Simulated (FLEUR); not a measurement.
# TiSe2 (P-3m1) in FLEUR: notebook, part 2 of 2

FLEUR MaX-R8.1 (later development tree).

### 3 Band structure, LDA

The COD entry that gives the cell may itself be a prediction, so a difference from it is no test against experiment.

Changes to inp.xml since step 2:

```diff
@@ -6,8 +6,8 @@
    <calculationSetup>
-      <cutoffs Kmax="4.39" Gmax="13.6" GmaxXC="13.6" numbands="150"/>
+      <cutoffs Kmax="3.86" Gmax="12.0" GmaxXC="12.0" numbands="0"/>
       <scfLoop itmax="60" minDistance="0.00001" maxIterBroyd="15" imix="Anderson" alpha="0.05" precondParam="0.0" spinf="2.0" sdNocoIR="T"/>
       <coreElectrons ctail="T" frcor="F" kcrel="0" coretail_lmax="0"/>
-      <xcFunctional name="Rpbe" relativisticCorrections="F"/>
+      <xcFunctional name="vwn" relativisticCorrections="F"/>
       <magnetism jspins="1"/>
-      <soc l_soc="T" theta="0.0" phi="0.0" spav="F"/>
+      <soc l_soc="F" theta="0.0" phi="0.0" spav="F"/>
       <expertModes spex="0" secvar="F"/>
```

The input, crystal.txt:

```
TiSe2
&input cartesian=F /
3.5360000000  0.0000000000  0.0000000000
-1.7680000000  3.0622658278  0.0000000000
0.0000000000  0.0000000000  6.0040000000
1.8897261246
1.0 1.0 1.0

3
34 0.6666666667  0.3333333333  0.7448000000
34 0.3333333333  0.6666666667  0.2552000000
22 0.0000000000  0.0000000000  0.0000000000

&kpt div1=9 div2=9 div3=5 gamma=T /
```

Changes to inp.xml (bands) since step 2:

```diff
@@ -6,8 +6,8 @@
    <calculationSetup>
-      <cutoffs Kmax="4.39" Gmax="13.6" GmaxXC="13.6" numbands="150"/>
+      <cutoffs Kmax="3.86" Gmax="12.0" GmaxXC="12.0" numbands="0"/>
       <scfLoop itmax="60" minDistance="0.00001" maxIterBroyd="15" imix="Anderson" alpha="0.05" precondParam="0.0" spinf="2.0" sdNocoIR="T"/>
       <coreElectrons ctail="T" frcor="F" kcrel="0" coretail_lmax="0"/>
-      <xcFunctional name="Rpbe" relativisticCorrections="F"/>
+      <xcFunctional name="vwn" relativisticCorrections="F"/>
       <magnetism jspins="1"/>
-      <soc l_soc="T" theta="0.0" phi="0.0" spav="F"/>
+      <soc l_soc="F" theta="0.0" phi="0.0" spav="F"/>
       <expertModes spex="0" secvar="F"/>
```

Potentials or basis: all-electron, FLAPW.

Command:

```
$ inpgen -f crystal.txt -profile fastHighL
$ # inp.xml edited to the form shown
$ fleur_MPI
$ fleur_MPI   # second run, on inp.xml (bands)
```

The log of the run:

```text
Welcome to FLEUR        (www.flapw.de)
      MaX-Release 8.1          (www.max-centre.eu)

 ========== k-point set info ==========
 Selected k-point list: default-1
 k-point list type: mesh
 9 x 9 x 5
 Number of k points: 50

 ------------Calculation Setup---------------------------
 Number of MPI-tasks      :            1
 Number of PE/node        :            1
 Number of OMP-threads    :            1
 Most efficient MPI parallelization for:
           1           2           5          10          25          50
 Additional eigenvalue parallelization possible
 Number of basis functions:          539
 Approximate size of matrices (H+S) per k-point:         0.004 GB
 --------------------------------------------------------
 Iteration:     1   Distance:       7.75785244 me/bohr^3
 Iteration:     2   Distance:       6.99637150 me/bohr^3
 Iteration:     3   Distance:       3.40668397 me/bohr^3
 Iteration:     4   Distance:       1.72725666 me/bohr^3
 Iteration:     5   Distance:       1.43804661 me/bohr^3
 Iteration:     6   Distance:       0.44298808 me/bohr^3
 Iteration:     7   Distance:       0.12558866 me/bohr^3
 Iteration:     8   Distance:       0.08601776 me/bohr^3
 Iteration:     9   Distance:       0.01412812 me/bohr^3
 Iteration:    10   Distance:       0.01511084 me/bohr^3
 Iteration:    11   Distance:       0.00250035 me/bohr^3
 Iteration:    12   Distance:       0.00166300 me/bohr^3
 Iteration:    13   Distance:       0.00039192 me/bohr^3
 Iteration:    14   Distance:       0.00009451 me/bohr^3
 Iteration:    15   Distance:       0.00002884 me/bohr^3
 Iteration:    16   Distance:       0.00002705 me/bohr^3
 Iteration:    17   Distance:       0.00000697 me/bohr^3

 ********************************************************************
 Run finished successfully
 Stop message:
   all done
 ********************************************************************
```

It took 77 s on 1 thread of Arm Neoverse V1, shared host; peak memory 0.07 GiB.

What came out:

* Free energy: -155277.4794 eV
* Band gap along the path: none (metal or under the smearing width)
* Valence electrons inside the program's atomic spheres: Se 14.02; Ti 9.96 (radii Se 2.23, Ti 2.23 bohr)

Levels at the corners of the path, in eV from the Fermi level:
| point | band 19 | band 20 | band 21 | band 22 | band 23 | band 24 | band 25 | band 26 |
| --- | --- | --- | --- | --- | --- | --- | --- | --- |
| Γ | -2.26 | 0.24 | 0.46 | 0.46 | 0.53 | 0.53 | 0.63 | 3.37 |
| M | -2.73 | -2.66 | -2.23 | -1.33 | 0.09 | 1.34 | 1.72 | 3.23 |
| K | -3.91 | -2.53 | -2.53 | -2.32 | 1.08 | 1.63 | 1.63 | 2.62 |
| Γ | -2.26 | 0.24 | 0.46 | 0.46 | 0.53 | 0.53 | 0.63 | 3.37 |
| A | -2.21 | -2.21 | 0.31 | 0.31 | 0.44 | 0.44 | 1.21 | 3.69 |
| L | -2.66 | -2.45 | -1.14 | -0.92 | -0.17 | 1.34 | 1.70 | 3.15 |
| H | -3.76 | -3.09 | -2.02 | -2.02 | 1.09 | 1.25 | 1.25 | 3.46 |
| A | -2.21 | -2.21 | 0.31 | 0.31 | 0.44 | 0.44 | 1.21 | 3.69 |
| L | -2.66 | -2.45 | -1.14 | -0.92 | -0.17 | 1.34 | 1.70 | 3.15 |
| M | -2.73 | -2.66 | -2.23 | -1.33 | 0.09 | 1.34 | 1.72 | 3.23 |
| K | -3.91 | -2.53 | -2.53 | -2.32 | 1.08 | 1.63 | 1.63 | 2.62 |
| H | -3.76 | -3.09 | -2.02 | -2.02 | 1.09 | 1.25 | 1.25 | 3.46 |

Core levels (eV from the Fermi level):
```
atom                                                                                                 levels
1 Se  1s1/2 -12473.4, 2s1/2 -1597.8, 2p1/2 -1434.2, 2p3/2 -1392.5, 3s1/2 -206.5, 3p1/2 -150.5, 3p3/2 -144.7
2 Se  1s1/2 -12473.4, 2s1/2 -1597.8, 2p1/2 -1434.2, 2p3/2 -1392.5, 3s1/2 -206.5, 3p1/2 -150.5, 3p3/2 -144.7
3 Ti                                                1s1/2 -4850.0, 2s1/2 -530.3, 2p1/2 -442.7, 2p3/2 -436.9
```

### 4 Equation of state, LDA, 20.37 Å³/atom (volume scaled by 0.94)

Changes to inp.xml since step 3:

```diff
@@ -6,3 +6,3 @@
    <calculationSetup>
-      <cutoffs Kmax="3.86" Gmax="12.0" GmaxXC="12.0" numbands="0"/>
+      <cutoffs Kmax="3.96" Gmax="12.3" GmaxXC="12.3" numbands="0"/>
       <scfLoop itmax="60" minDistance="0.00001" maxIterBroyd="15" imix="Anderson" alpha="0.05" precondParam="0.0" spinf="2.0" sdNocoIR="T"/>
@@ -24,3 +24,3 @@
       <xi:include xmlns:xi="http://www.w3.org/2001/XInclude" href="sym.xml"> </xi:include>
-      <bulkLattice scale="1.0">
+      <bulkLattice scale="0.9795861087">
          <bravaisMatrix>
@@ -34,3 +34,3 @@
       <species name="Selenium (Se)" element="Se" atomicNumber="34">
-         <mtSphere radius="2.23" gridPoints="737" logIncrement="0.017"/>
+         <mtSphere radius="2.17" gridPoints="737" logIncrement="0.017"/>
          <atomicCutoffs lmax="9" lnonsphr="7"/>
@@ -49,3 +49,3 @@
       <species name="Titanium (Ti)" element="Ti" atomicNumber="22">
-         <mtSphere radius="2.23" gridPoints="737" logIncrement="0.016"/>
+         <mtSphere radius="2.17" gridPoints="737" logIncrement="0.016"/>
          <atomicCutoffs lmax="9" lnonsphr="7"/>
```

Command:

```
$ inpgen -f crystal.txt -profile fastHighL
$ # inp.xml edited to the form shown
$ fleur_MPI
```

Wall time 78 s (1 thread of Arm Neoverse V1, shared host); peak memory 0.08 GiB.

Results (log left out):

```
Free energy                                           : -155277.5267 eV
Band gap on the k mesh                                : none (metal or under the smearing width)
Valence electrons inside the program's atomic spheres : Se 13.86; Ti 9.91 (radii Se 2.17, Ti 2.17 bohr)
```

Caveat: the plane-wave cutoff is short for the semicore states, which can make moduli rough.

### 5 Equation of state, LDA, 20.80 Å³/atom (volume scaled by 0.96)

Changes to inp.xml since step 4:

```diff
@@ -24,3 +24,3 @@
       <xi:include xmlns:xi="http://www.w3.org/2001/XInclude" href="sym.xml"> </xi:include>
-      <bulkLattice scale="0.9795861087">
+      <bulkLattice scale="0.9864848297">
          <bravaisMatrix>
```

Command:

```
$ inpgen -f crystal.txt -profile fastHighL
$ # inp.xml edited to the form shown
$ fleur_MPI
```

Run time: 80 s. Hardware: 1 thread of Arm Neoverse V1, shared host; peak memory 0.09 GiB.

The run converged. Its results:

```yaml
Free_energy: -155277.5223 eV
Band_gap_on_the_k_mesh: none (metal or under the smearing width)
Valence_electrons_inside_the_program's_atomic_spheres: Se 13.85; Ti 9.88 (radii Se 2.17, Ti 2.17 bohr)
```

Caveat: the plane-wave cutoff is short for the semicore states, which can make moduli rough.

### 6 Equation of state, LDA, 21.67 Å³/atom

Changes to inp.xml since step 5:

```diff
@@ -24,3 +24,3 @@
       <xi:include xmlns:xi="http://www.w3.org/2001/XInclude" href="sym.xml"> </xi:include>
-      <bulkLattice scale="0.9864848297">
+      <bulkLattice scale="1.0000000000">
          <bravaisMatrix>
```

Potentials or basis: all-electron, FLAPW.

Command:

```
$ inpgen -f crystal.txt -profile fastHighL
$ # inp.xml edited to the form shown
$ fleur_MPI
```

Run time: 86 s. Hardware: 1 thread of Arm Neoverse V1, shared host; peak memory 0.09 GiB.

The run converged. Its results:

```
Free energy                                           : -155277.4691 eV
Band gap on the k mesh                                : none (metal or under the smearing width)
Valence electrons inside the program's atomic spheres : Se 13.83; Ti 9.83 (radii Se 2.17, Ti 2.17 bohr)
```

Caveat: the plane-wave cutoff is short for the semicore states, which can make moduli rough.

### 7 Equation of state, LDA, 22.54 Å³/atom (volume scaled by 1.04)

Changes to inp.xml since step 6:

```diff
@@ -24,3 +24,3 @@
       <xi:include xmlns:xi="http://www.w3.org/2001/XInclude" href="sym.xml"> </xi:include>
-      <bulkLattice scale="1.0000000000">
+      <bulkLattice scale="1.0131594038">
          <bravaisMatrix>
```

Command:

```
$ inpgen -f crystal.txt -profile fastHighL
$ # inp.xml edited to the form shown
$ fleur_MPI
```

Wall time 1.7 min (1 thread of Arm Neoverse V1, shared host); peak memory 0.09 GiB.

Results (log left out):

* Free energy: -155277.3678 eV
* Band gap on the k mesh: none (metal or under the smearing width)
* Valence electrons inside the program's atomic spheres: Se 13.80; Ti 9.79 (radii Se 2.17, Ti 2.17 bohr)

Caveat: the plane-wave cutoff is short for the semicore states, which can make moduli rough.

### 8 Equation of state, LDA, 22.97 Å³/atom (volume scaled by 1.06)

Changes to inp.xml since step 7:

```diff
@@ -24,3 +24,3 @@
       <xi:include xmlns:xi="http://www.w3.org/2001/XInclude" href="sym.xml"> </xi:include>
-      <bulkLattice scale="1.0131594038">
+      <bulkLattice scale="1.0196128224">
          <bravaisMatrix>
```

Command:

```
$ inpgen -f crystal.txt -profile fastHighL
$ # inp.xml edited to the form shown
$ fleur_MPI
```

Run time: 96 s. Hardware: 1 thread of Arm Neoverse V1, shared host; peak memory 0.09 GiB.

The run converged. Its results:

```yaml
Free_energy: -155277.3018 eV
Band_gap_on_the_k_mesh: none (metal or under the smearing width)
Valence_electrons_inside_the_program's_atomic_spheres: Se 13.80; Ti 9.77 (radii Se 2.17, Ti 2.17 bohr)
```

Caveat: the plane-wave cutoff is short for the semicore states, which can make moduli rough.

### 9 Equation of state, LDA

Potentials or basis: all-electron, FLAPW.

This step only gathers the single runs of the series.

Results:

```
Equilibrium volume                        : 20.46 Å³/atom
Bulk modulus at fixed shape and positions : 96 GPa
```

Energy against volume, from the lowest point:
```csv
volume (Å³/atom),energy (meV/atom)
20.371,0.00
20.804,1.45
21.671,19.20
22.538,52.95
22.971,74.98
```

Caveat: the plane-wave cutoff is short for the semicore states, which can make moduli rough; the cell was scaled at fixed shape and fractional positions, which overstates the stiffness of a crystal with free parameters, most of all of layers and chains.

### 10 Band structure, LDA, spin-orbit coupling, no magnetisation

Changes to inp.xml since step 8:

```diff
@@ -6,3 +6,3 @@
    <calculationSetup>
-      <cutoffs Kmax="3.96" Gmax="12.3" GmaxXC="12.3" numbands="0"/>
+      <cutoffs Kmax="3.86" Gmax="12.0" GmaxXC="12.0" numbands="150"/>
       <scfLoop itmax="60" minDistance="0.00001" maxIterBroyd="15" imix="Anderson" alpha="0.05" precondParam="0.0" spinf="2.0" sdNocoIR="T"/>
@@ -11,3 +11,3 @@
       <magnetism jspins="1"/>
-      <soc l_soc="F" theta="0.0" phi="0.0" spav="F"/>
+      <soc l_soc="T" theta="0.0" phi="0.0" spav="F"/>
       <expertModes spex="0" secvar="F"/>
@@ -24,3 +24,3 @@
       <xi:include xmlns:xi="http://www.w3.org/2001/XInclude" href="sym.xml"> </xi:include>
-      <bulkLattice scale="1.0196128224">
+      <bulkLattice scale="1.0">
          <bravaisMatrix>
@@ -34,3 +34,3 @@
       <species name="Selenium (Se)" element="Se" atomicNumber="34">
-         <mtSphere radius="2.17" gridPoints="737" logIncrement="0.017"/>
+         <mtSphere radius="2.23" gridPoints="737" logIncrement="0.017"/>
          <atomicCutoffs lmax="9" lnonsphr="7"/>
@@ -49,3 +49,3 @@
       <species name="Titanium (Ti)" element="Ti" atomicNumber="22">
-         <mtSphere radius="2.17" gridPoints="737" logIncrement="0.016"/>
+         <mtSphere radius="2.23" gridPoints="737" logIncrement="0.016"/>
          <atomicCutoffs lmax="9" lnonsphr="7"/>
```

Edit crystal.txt of step 3 so:

```diff
@@ -13,2 +13,3 @@
 
-&kpt div1=9 div2=9 div3=5 gamma=T /
+&soc 0.0 0.0 /
+&kpt div1=7 div2=7 div3=4 gamma=T /
```

Changes to inp.xml (bands) since step 3:

```diff
@@ -6,3 +6,3 @@
    <calculationSetup>
-      <cutoffs Kmax="3.86" Gmax="12.0" GmaxXC="12.0" numbands="0"/>
+      <cutoffs Kmax="3.86" Gmax="12.0" GmaxXC="12.0" numbands="150"/>
       <scfLoop itmax="60" minDistance="0.00001" maxIterBroyd="15" imix="Anderson" alpha="0.05" precondParam="0.0" spinf="2.0" sdNocoIR="T"/>
@@ -11,3 +11,3 @@
       <magnetism jspins="1"/>
-      <soc l_soc="F" theta="0.0" phi="0.0" spav="F"/>
+      <soc l_soc="T" theta="0.0" phi="0.0" spav="F"/>
       <expertModes spex="0" secvar="F"/>
```

Command:

```
$ inpgen -f crystal.txt -profile fastHighL
$ # inp.xml edited to the form shown
$ fleur_MPI
$ fleur_MPI   # second run, on inp.xml (bands)
```

It took 6.5 min on 1 thread of Arm Neoverse V1, shared host; peak memory 0.17 GiB.

Results (log left out):

```yaml
Free_energy: -155277.5313 eV
Band_gap_along_the_path: none (metal or under the smearing width)
Valence_electrons_inside_the_program's_atomic_spheres: Se 14.02; Ti 9.97 (radii Se 2.23, Ti 2.23 bohr)
```

Levels at the corners of the path, in eV from the Fermi level:
| point | band 42 | band 43 | band 44 | band 45 | band 46 | band 47 |
| --- | --- | --- | --- | --- | --- | --- |
| Γ | 0.44 | 0.44 | 0.44 | 0.51 | 0.51 | 0.61 |
| M | -2.25 | -1.35 | -1.35 | 0.07 | 0.07 | 1.33 |
| K | -2.55 | -2.32 | -2.32 | 1.06 | 1.06 | 1.58 |
| Γ | 0.44 | 0.44 | 0.44 | 0.51 | 0.51 | 0.61 |
| A | 0.11 | 0.42 | 0.42 | 0.42 | 0.42 | 0.44 |
| L | -1.25 | -0.89 | -0.89 | -0.19 | -0.19 | 1.33 |
| H | -2.07 | -2.03 | -2.03 | 1.07 | 1.07 | 1.21 |
| A | 0.11 | 0.42 | 0.42 | 0.42 | 0.42 | 0.44 |
| L | -1.25 | -0.89 | -0.89 | -0.19 | -0.19 | 1.33 |
| M | -2.25 | -1.35 | -1.35 | 0.07 | 0.07 | 1.33 |
| K | -2.55 | -2.32 | -2.32 | 1.06 | 1.06 | 1.58 |
| H | -2.07 | -2.03 | -2.03 | 1.07 | 1.07 | 1.21 |

Core levels (eV from the Fermi level):
```tsv
atom	levels
1 Se	1s1/2 -12473.4, 2s1/2 -1597.9, 2p1/2 -1434.2, 2p3/2 -1392.6, 3s1/2 -206.5, 3p1/2 -150.6, 3p3/2 -144.7
2 Se	1s1/2 -12473.4, 2s1/2 -1597.9, 2p1/2 -1434.2, 2p3/2 -1392.6, 3s1/2 -206.5, 3p1/2 -150.6, 3p3/2 -144.7
3 Ti	1s1/2 -4850.0, 2s1/2 -530.3, 2p1/2 -442.7, 2p3/2 -436.9
```

Caveat: spin-orbit coupling is added in second variation on a limited number of bands.
